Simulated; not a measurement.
**GaN: one input, then a changed one**

The cell is a database entry far from equilibrium at this level of theory, probably a faulty or high-pressure entry; it serves as a test geometry alone. The listed cell was then made from it by scaling, straining or moving an atom.

First run: DFT, PBE, all-electron LAPW, scalar-relativistic.

Command: `dft run input.yaml --threads 1 --pin off --max-ram 2048MiB --backend cpu --events-out ev --progress --plain --runs-dir out` The run took 39 s on 1 thread of AMD EPYC 7R43 64-Core Processor (Zen 3), on a shared host, peak memory 0.5 GiB.

```yaml
crystal:
  lattice:
    - [0.0, 1.9925, 1.9925]
    - [1.9925, 0.0, 1.9925]
    - [1.9925, 1.9925, 0.0]
  atoms:
    - { symbol: Ga, position: [0.5075282309, 0.5075282309, 0.4924717691] }
    - { symbol: "N", position: [0.0, 0.0, 0.0] }
kpoints:
  mp_grid: { grid: [13, 13, 13] }
scf:
  occupations: { method: fermi_dirac, width: 0.02 }
hamiltonian:
  xc: pbe
  pseudopotentials: { kind: all_electron, lapw: { basis_error: 0.001 } }
output:
  forces: true
  stress: true
  eigenvalues: true
```

Result: converged; pressure 69.3 GPa; largest force 0.283 eV/Å; gap on the k mesh 1.93 eV (the mesh can miss the band edges); 7 SCF iterations.

The input is then changed:

```diff
@@ -8,5 +8,5 @@
     - { symbol: "N", position: [0.0, 0.0, 0.0] }
 kpoints:
-  mp_grid: { grid: [13, 13, 13] }
+  mp_grid: { grid: [6, 6, 6], shift: [0.5, 0.5, 0.5] }
 scf:
   occupations: { method: fermi_dirac, width: 0.02 }
```

Question: Predict the outcome of the changed run.

Answer: It converged; energy at zero smearing 0.0 meV/atom from the first run; pressure 69.3 GPa; largest force 0.283 eV/Å; gap on the k mesh 2.50 eV (the mesh can miss the band edges); 7 SCF iterations.

The results part of its log:

```
SCF 1 converged in 7 iterations: F = -54389.269256 eV  dr2 = 8.28e-9
SCF converged after 7 iterations
Free energy (F): -54389.269256 eV
Harris-Foulkes:  -54389.269256 eV  (|F-HF|=2.98e-10)
Internal energy: -54389.269256 eV  (E = F + TS)
E sigma→0 (E₀):  -54389.269256 eV
Fermi energy:    20.332379 eV
--- Per-component energies (eV) ---
  E_band       = -1256.073476
  E_kinetic    = 55445.014387
  E_xc         = -2253.683756
  E_electrostatic = -107580.599887  (all electrons and nuclei)
  E_smearing   = -0.000000  (= −TS)
  E_closure    = 0.000000  (closes the sum)
  E_atoms      = -54378.687074  (free atoms, spherical and without spin; not in F)
  Σ components = -54389.269256   (vs F -54389.269256, Δ=0.00e0)
  Basis errors (estimates in eV, not in F): energy 3.7e-4 per atom: plane waves 3.4e-4 (1.9e-4 summed), levels above the bands 0.0e0, relativity 3.2e-8, radial functions 3.1e-5, core shells 4.4e-10; eigenvalues (radial functions only) 1.2e-5; not estimated: angular momenta, meshes, grids; target (lapw.basis_error) 1.0e-3; muffin-tin radii N 0.862 Å, Ga 1.100 Å
--- Forces (eV/Å), atoms counted from 1 ---
  atom   1  Ga     0.00022577     0.00022577    -0.28316293
  atom   2  N     -0.00022594    -0.00022594     0.28314852
  max |Σ_I F_I| component: 1.44e-5 eV/Å
--- Stress (GPa, compression-positive) ---
       68.979516      -0.036115      -0.036040
       -0.036115      68.979516      -0.036040
       -0.036040      -0.036040      69.836157
  P = ⅓ Tr σ = 69.2651 GPa (692.651 kbar)
--- Band table (eV; the first three rows and the last of 63) ---
  k-point 0: bands = ["-355.7463", "-123.5863", "-74.3409", "-74.3389", "-74.3388", "0.0651", "4.9976", "5.0220", "5.0227", "5.1407", "5.1431", "17.6217", "18.4210", "18.4225", "24.1714", "32.7288", "34.5814", "34.5911"]
  k-point 1: bands = ["-355.7463", "-123.5861", "-74.3428", "-74.3404", "-74.3392", "0.8884", "4.9364", "4.9713", "4.9751", "5.1102", "5.2346", "15.2889", "17.6916", "18.9168", "25.8159", "30.3562", "31.7961", "32.7277"]
  k-point 2: bands = ["-355.7463", "-123.5857", "-74.3467", "-74.3417", "-74.3400", "2.6333", "4.7113", "4.7874", "4.9151", "5.2805", "5.4140", "11.6413", "17.7956", "19.0604", "25.6671", "29.1947", "30.1064", "31.0102"]
  k-point 62: bands = ["-355.7463", "-123.5856", "-74.3488", "-74.3419", "-74.3406", "3.2843", "4.6568", "4.8149", "5.0319", "5.3544", "6.0208", "10.4759", "16.3575", "18.3244", "25.8649", "27.7073", "30.6218", "31.6445"]
```
